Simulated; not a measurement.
# Sc2Si2O7: from the start to rest

Aim: in Sc2Si2O7, a crystal from a database, its volume scaled a little, relax cell and atoms, then read levels, charges and fields where it ends.

All numbers below are computed with an electronic-structure code (DFT, PBE, no spin polarisation, plane waves, PAW).

## (1) The cell

It takes space group C2/m (No. 12, monoclinic). Conventional cell: a = 6.504 Å, b = 8.507 Å, c = 4.700 Å, α = 90.00°, β = 103.13°, γ = 90.00°. Around Sc (site symmetry 2) lie 6 O at 2.12 to 2.19 Å. Si (site symmetry m) has 4 O at 1.54 to 1.63 Å as nearest neighbours. O (site symmetry 2/m) is surrounded by 2 Si at 1.54 Å. O (site symmetry m) is surrounded by 1 Si at 1.61 Å and 2 Sc at 2.12 Å. Around O (site symmetry 1) lie 1 Si at 1.63 Å and 2 Sc at 2.16 to 2.19 Å.

Coordinates:

```cif
data_structure
_symmetry_space_group_name_H-M 'P 1'
_symmetry_Int_Tables_number 1
_cell_length_a 5.3543
_cell_length_b 5.3543
_cell_length_c 4.6997
_cell_angle_alpha 82.069
_cell_angle_beta 82.069
_cell_angle_gamma 105.199
_cell_volume 126.62
loop_
_atom_site_label
_atom_site_type_symbol
_atom_site_fract_x
_atom_site_fract_y
_atom_site_fract_z
_atom_site_occupancy
Sc1 Sc 0.30000 0.70000 0.50000 1
Sc2 Sc 0.70000 0.30000 0.50000 1
Si1 Si 0.22200 0.22200 0.06400 1
Si2 Si 0.77800 0.77800 0.93600 1
O1 O 0.00000 0.00000 0.00000 1
O2 O 0.40300 0.40300 0.76700 1
O3 O 0.59700 0.59700 0.23300 1
O4 O 0.40000 0.10000 0.26900 1
O5 O 0.90000 0.60000 0.73100 1
O6 O 0.60000 0.90000 0.73100 1
O7 O 0.10000 0.40000 0.26900 1
```

It starts from an earlier solution of the starting cell (checkpoint.read).

## (2) The walk to rest

File input.yaml:

```yaml
crystal:
  lattice:
    - [3.252084, 4.253488, 0.0]
    - [3.252084, -4.253488, 0.0]
    - [1.067576, 0.0, -4.576793]
  atoms:
    - { symbol: Sc, position: [0.3, 0.7, 0.5] }
    - { symbol: Sc, position: [0.7, 0.3, 0.5] }
    - { symbol: Si, position: [0.222, 0.222, 0.064] }
    - { symbol: Si, position: [0.778, 0.778, 0.936] }
    - { symbol: O, position: [0.0, 0.0, 0.0] }
    - { symbol: O, position: [0.403, 0.403, 0.767] }
    - { symbol: O, position: [0.597, 0.597, 0.233] }
    - { symbol: O, position: [0.4, 0.1, 0.269] }
    - { symbol: O, position: [0.9, 0.6, 0.731] }
    - { symbol: O, position: [0.6, 0.9, 0.731] }
    - { symbol: O, position: [0.1, 0.4, 0.269] }
  symmetry: { tolerance: 0.0003 }
kpoints:
  mp_grid: { grid: [4, 4, 4], shift: [0, 0, 0] }
magnetization:
  spin_polarized: false
scf:
  occupations: { method: fermi_dirac, width: 0.0156 }
  lower_state_search: "off"
hamiltonian:
  pseudopotentials: { kind: paw }
  xc: pbe
basis:
  ecutwfc: 420
  fft_grid_basis: typed
relax:
  max_steps: 80
  cell: { p_target: 0.0 }
output:
  forces: true
  stress: true
  eigenvalues: true
  populations: true
  elf: true
  write_potential: true
  volumetric_format: npy
  dos:
    e_range: [-12, 8]
    de: 0.05
    projected: { site_lists: { O: [O], Sc: [Sc], Si: [Si] } }
  write_density: true
  bader: false
checkpoint:
  read: saved_state
```

On the command line:

```
dft run input.yaml --threads 2 --pin off --max-ram 3584MiB --backend cpu --events-out ev --progress --plain --runs-dir out
```

**Question.** What will these runs give? Wanted: moves; energy gained; largest move; cell; volume; pressure at the end; gap; least direct gap.

The runs gave:

| quantity | value |
| --- | --- |
| moves | 6 |
| energy gained | 96.5 meV/atom |
| largest move | 0.14 Å (Si) |
| space group (0.01 Å), before / after | C2/m / C2/m |
| cell | a = 5.396 Å, b = 5.396 Å, c = 4.733 Å, α = 82.20°, β = 82.20°, γ = 105.25° |
| volume | 11.78 Å³/atom (+2.4 %) |
| pressure at the end | 0.02 GPa |
| formation energy (elements from separate runs) | -3.15 eV/atom |
| gap (mesh) | 4.33 eV, indirect |
| least direct gap | 4.50 eV |

What this shows: The volume grew by 2.4 %, and the largest move of an atom is 0.14 Å apart from the change of the cell; the energy fell by 96.5 meV per atom. The run held to 4 symmetry operations, so a lower structure without them is not ruled out. It is gapped: 4.33 eV, with the least direct gap at 4.50 eV; within 0.7 eV of the edges the states project mainly on O p (96 %) below and Sc d (89 %) above. Gaps from semilocal functionals tend to lie below the measured ones. Against the elements' reference phases (Sc hcp, Si diamond, O2 molecule; separate runs with the same functional) the formation energy is -3.15 eV per atom, so it is bound against them, though other compounds may compete.

Cost: the run behind this (11 atoms in its input) needed 55 s of wall time on 2 threads of Arm Neoverse V1. The host was shared with other jobs. The program was a development build.
